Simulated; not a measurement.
# TaS2: stress in a strained cell, part 2 of 2

TaS2 is deformed so: equal xx and yy strain of +3 %. What stress and forces result, by LAPW, PAW and all-electron datasets made for the crystal?

DFT LDA; a database cell (COD). «Crystal datasets» are all-electron PAW datasets made for this crystal. The steps go on from the part before.

### 5 All-electron PAW on datasets made for the crystal

File input.yaml:

```yaml
crystal:
  lattice:
    - [3.4505021842, 0.0, 0.0]
    - [-1.7252510921, 2.9882225474, 0.0]
    - [0.0, 0.0, 5.86]
  atoms:
    - { symbol: Ta, position: [0.0, 0.0, 0.0] }
    - { symbol: S, position: [0.3333333333, 0.6666666667, 0.25] }
    - { symbol: S, position: [0.6666666667, 0.3333333333, 0.75] }
kpoints:
  mp_grid: { grid: [9, 9, 5] }
scf:
  occupations: { method: fermi_dirac, width: 0.03 }
hamiltonian:
  xc: lda
  pseudopotentials: { kind: all_electron, datasets: crystal }
output:
  forces: true
  stress: true
  eigenvalues: true
  efg: { contact_densities: true }
```

Launch:

```
$ dft run input.yaml --threads 1 --pin off --max-ram 6144MiB --backend cpu --events-out ev --progress --plain --runs-dir out
```

Output:

```text
hamiltonian.pseudopotentials.datasets: crystal makes datasets for this crystal and solves the spheres of its atoms anew in each pass: cutoff 400.0 eV, the density's 1600.0 eV; for an error of 0.50 meV an atom under PBE, 1.5 meV for the cell; an energy difference from a run of another recipe may be off by several times the error for the cell, under r2SCAN by more, where some 0.1 meV an atom stays at smaller errors; S in spheres of 1.095 Å, 6 of its electrons in bands; Ta in spheres of 1.376 Å, 27 of its electrons in bands
band count auto-derived: 26 (N_el = 39.0; filled up to band 20; 24 by the electrons, moments and atoms)
Ta: output.efg is read without spin–orbit coupling, which moves field gradients at and beside such atoms by some per cent and up to a factor of two; PAW files take it under magnetization.noncollinear and magnetization.spin_orbit
Engine: dft
Pseudopotentials: kind: all_electron
Pseudopotential: Ta, paw, valence charge 27, recommended cutoff 400 eV (normal), Koelling and Harmon's equation, gaussian nucleus
Pseudopotential: S, paw, valence charge 6, recommended cutoff 400 eV (normal), Koelling and Harmon's equation, gaussian nucleus
Functional definition: SPW92
  exchange = slater_x
  correlation = pw_c
Crystal: 3 atoms, lattice volume = 60.422 Å³
Basis set: ecut = 400 eV, 1123 PW (Γ)
Bands: 26, of which v1, the nominal top of the filled ones, is band 20 counted from 1 (19 counted from 0)
Symmetry: 12 space group operations
Space group: P-3m1 (ITA 164), of the structure as read, at distance tolerance 3.9e-5 Å
k-points: 50 of 405
Non-local potential: Ta, projectors of the file, l = 0: 2, l = 1: 2, l = 2: 1, l = 3: 2
Non-local potential: S, projectors of the file, l = 0: 1, l = 1: 1, l = 2: 2
PAW form: soft (Blöchl's): semilocal exchange-correlation on the pseudo side does not see the compensation charge
PAW one-centre angular grid: Ta, 590 points (default); XC on its mesh's 1823 points in the sphere
PAW one-centre angular grid: S, 110 points (default); XC on its mesh's 1913 points in the sphere
Initial density: superposition of atomic densities (neutral atoms: chi_scale 0, normalization atom)
Initial wavefunctions: pseudopotential atomic-orbital guess
Functional: x = slater, c = lda
iter 1 solved again at ethr=1.65e-2 eV; its pass at ethr=1.00e-1 eV (dr2=6.43e0 eV) is discarded
SCF iter   1: F=—  HF=-445984.923836 eV  |F-HF|=—  |Δ(HF+E_count)|=         —  Δρ=7.42e-2  dr2=6.02e0  ethr=1.65e-2  ⟨swp⟩=2.2  Hψ=6864  notcnv=0
preconditioner: auto → LDOS  [insulator: Δε(μ)=0.123 eV  Ē_g=16.087 eV  σ=0.030 eV  W_gap=0.76  n_scr=22 (ndim 8)  ℏωp=26.6 eV  f_vac=0.022  D(μ)=0.66/eV (n_scr^D=2)  ε∞_Penn≈3.7  β→1.0]
SCF iter   2: F=—  HF=-445984.187521 eV  |F-HF|=—  |Δ(HF+E_count)|=   7.36e-1  Δρ=6.67e-2  dr2=4.54e0  ethr=1.54e-2  ⟨swp⟩=3.4  Hψ=3423  notcnv=0
iter 3 solved again at ethr=2.84e-4 eV; its pass at ethr=1.17e-2 eV (dr2=1.11e-1 eV) is discarded
SCF iter   3: F=—  HF=-445983.276421 eV  |F-HF|=—  |Δ(HF+E_count)|=   9.11e-1  Δρ=1.04e-2  dr2=1.13e-1  ethr=2.84e-4  ⟨swp⟩=2.9  Hψ=6569  notcnv=0  defer=2
SCF iter   4: F=—  HF=-445983.246469 eV  |F-HF|=—  |Δ(HF+E_count)|=   3.00e-2  Δρ=3.60e-3  dr2=8.27e-3  ethr=2.84e-4  ⟨swp⟩=3.1  Hψ=2930  notcnv=0  defer=1
SCF iter   5: F=—  HF=-445983.243391 eV  |F-HF|=—  |Δ(HF+E_count)|=   3.08e-3  Δρ=1.24e-3  dr2=6.68e-4  ethr=2.12e-5  ⟨swp⟩=2.9  Hψ=2451  notcnv=0  defer=3
SCF iter   6: F=—  HF=-445983.246602 eV  |F-HF|=—  |Δ(HF+E_count)|=   3.21e-3  Δρ=3.49e-4  dr2=1.20e-4  ethr=1.71e-6  ⟨swp⟩=3.0  Hψ=3349  notcnv=0  defer=2
SCF iter   7: F=—  HF=-445983.246586 eV  |F-HF|=—  |Δ(HF+E_count)|=   1.63e-5  Δρ=1.18e-4  dr2=1.33e-5  ethr=3.07e-7  ⟨swp⟩=3.0  Hψ=2451  notcnv=0
SCF iter   8: F=—  HF=-445983.246582 eV  |F-HF|=—  |Δ(HF+E_count)|=   3.37e-6  Δρ=2.44e-5  dr2=5.97e-7  ethr=3.40e-8  ⟨swp⟩=2.9  Hψ=2432  notcnv=0
SCF iter   9: F=-445983.246582 eV  HF=-445983.246582 eV  |F-HF|=3.10e-8  |Δ(HF+E_count)|=   4.76e-8  Δρ=4.85e-6  dr2=2.40e-8  ethr=1.53e-9  ⟨swp⟩=3.0  Hψ=2691  notcnv=0
SCF 1 converged in 9 iterations: F = -445983.246583 eV  dr2 = 2.40e-8
  Residual-converged pass: ⟨swp⟩=3.8  Hψ=3121  notcnv=0  max |occ|·‖R‖ = 6.4e-6 eV (tolerance 6.5e-6 eV)  dr2=2.44e-8  dr2_onsite=5.94e-8  max |Δocc| = 6.4e-10
SCF converged after 9 iterations
Free energy (F): -445983.246583 eV
Harris-Foulkes:  -445983.246583 eV  (|F-HF|=3.10e-8)
Internal energy: -445983.239029 eV  (E = F + TS)
E sigma→0 (E₀):  -445983.242806 eV
Entropy (-TS):   -0.007553 eV (-2.518 meV/atom)
Past the cutoff: the bands carry plane waves up to 1.75 times it, of which those up to 1.5 times it add -0.000491 eV an atom, each by itself; the spheres take 0.000488 eV an atom off the energy for waves past 1.75 times it
By the cutoff:   a pressure is off by up to 0.009 GPa (1.2 times the spheres' own share and the shells' term, over an atom's volume, and 0.004 GPa: a bound that held against runs at twice the plane waves)
Past the cutoffs: a stress includes 0.0022 GPa for waves and charges beyond them, in addition to the slope of what the spheres take
In the spheres:  the bands' charges fall short by 1.8e-7 e at most (sound up to 1e-3)
Fermi energy:    11.942556 eV
--- Per-component energies (eV) ---
  The terms above E_closure are by the made datasets' own strengths, without shells solved beside the bands.
--- Forces (eV/Å), atoms counted from 1 ---
  atom   1  Ta     0.00000000    -0.00000000     0.00000000
  atom   2  S      0.00000000    -0.00000000     0.03517681
  atom   3  S     -0.00000000     0.00000000    -0.03517681
  max |Σ_I F_I| component: 1.73e-18 eV/Å
--- Stress (GPa, compression-positive) ---
       -8.550542      -0.000000      -0.000000
        0.000000      -8.550542      -0.000000
       -0.000000      -0.000000      -1.299131
  P = ⅓ Tr σ = -6.1334 GPa (-61.334 kbar)
--- PAW observables at the nuclei: V_zz in 10²¹ V/m², potentials from the cell's mean, atoms counted from 1 ---
  atom   1  Ta V_zz =   -16.197029   η = -0.0000   by run symmetry: allowed
            electrostatic potential = -14481.361518 V   contact ρ = 8119544.179741 e/Å³
  atom   2  S  V_zz =    -1.842125   η = 0.0000   by run symmetry: allowed
            electrostatic potential = -1633.653597 V   contact ρ = 19623.744239 e/Å³
  atom   3  S  V_zz =    -1.842125   η = 0.0000   by run symmetry: allowed
            electrostatic potential = -1633.653597 V   contact ρ = 19623.744239 e/Å³
--- Band table (eV; the first three rows and the last of 50) ---
  k-point 0: bands = ["-56.9019", "-23.3658", "-23.3658", "-23.3484", "-8.8236", "-8.7994", "-8.7785", "-8.7785", "-8.7709", "-8.7616", "-8.7616", "-2.7649", "-0.7987", "5.3427", "7.7705", "7.7705", "10.8100", "11.0650", "11.0650", "11.9017", "11.9017", "12.3532", "15.7944"]
  k-point 1: bands = ["-56.9019", "-23.3658", "-23.3658", "-23.3485", "-8.8236", "-8.7994", "-8.7785", "-8.7785", "-8.7709", "-8.7616", "-8.7616", "-2.6866", "-0.9558", "5.6817", "7.7814", "7.7814", "10.0044", "11.0136", "11.0136", "11.8913", "11.8913", "12.7474", "15.9346"]
  k-point 2: bands = ["-56.9019", "-23.3658", "-23.3658", "-23.3486", "-8.8236", "-8.7994", "-8.7785", "-8.7785", "-8.7709", "-8.7616", "-8.7616", "-2.5283", "-1.2327", "6.4181", "7.7995", "7.7995", "8.8448", "10.9334", "10.9334", "11.8738", "11.8738", "13.0431", "16.1757"]
  k-point 49: bands = ["-56.8924", "-23.5176", "-23.5176", "-23.3019", "-8.8144", "-8.8070", "-8.7773", "-8.7773", "-8.7658", "-8.7658", "-8.7630", "-0.7984", "-0.7984", "6.6528", "6.6528", "6.6617", "8.3986", "8.5983", "8.5983", "12.9089", "13.3637", "13.3637", "16.5846"]
```

It took 11 s on 1 thread of Intel Xeon 6975P-C (Granite Rapids), shared host; peak memory 0.71 GiB.

This run gives: pressure -6.13 GPa; no gap; largest force 0.035 eV/Å; Vzz Ta1 -16.20 (η = 0.00), S2 -1.84 (η = 0.00) (10²¹ V/m²).

### 6 Side by side

Stress (GPa, compression positive):

```csv
method,xx,yy,zz,yz,xz,xy
LAPW,-8.55,-8.55,-1.30,0.00,0.00,0.00
PAW,-8.58,-8.58,-1.31,0.00,0.00,0.00
crystal datasets,-8.55,-8.55,-1.30,0.00,0.00,0.00
```

Forces (eV/Å):

```csv
atom,LAPW x,LAPW y,LAPW z,PAW x,PAW y,PAW z,crystal datasets x,crystal datasets y,crystal datasets z
Ta1,0.000,0.000,0.000,0.000,0.000,0.000,0.000,0.000,0.000
S2,0.000,0.000,0.035,0.000,0.000,0.035,0.000,0.000,0.035
S3,0.000,0.000,-0.035,0.000,0.000,-0.035,0.000,0.000,-0.035
```

```
          method  pressure (GPa)  largest force (eV/Å)  Vzz Ta1 (10²¹ V/m²)  Vzz S2 (10²¹ V/m²)  SCF cycles, all passes
            LAPW           -6.13                 0.035                    –                   –                       8
             PAW           -6.15                 0.035               -16.25               -1.83                       7
crystal datasets           -6.13                 0.035               -16.20               -1.84                       9
```

### 7 Outcome

What follows sums up all 2 parts.

```
                                 quantity                                              value
                                 pressure  LAPW -6.13, PAW -6.15, crystal datasets -6.13 GPa
largest shear or deviatoric stress (LAPW)                                           4.83 GPa
```

**Reading.** The largest part of the stress beyond the pressure is 4.83 GPa in size, in the zz component; the atoms are carried along and not relaxed. No run of the undeformed cell stands beside it, so the pressure holds what the given cell had before the change. PAW: stress within 0.03 GPa of LAPW, forces within 1 meV/Å. Crystal datasets: stress within 0.01 GPa of LAPW, forces within 1 meV/Å. Spin-orbit coupling is left out, though the cell holds Ta; in elements this heavy it can shift bands and gaps by tenths of an eV. TaS2 has an odd count of electrons, so a run without spin can force a false metal and spoil its energy.
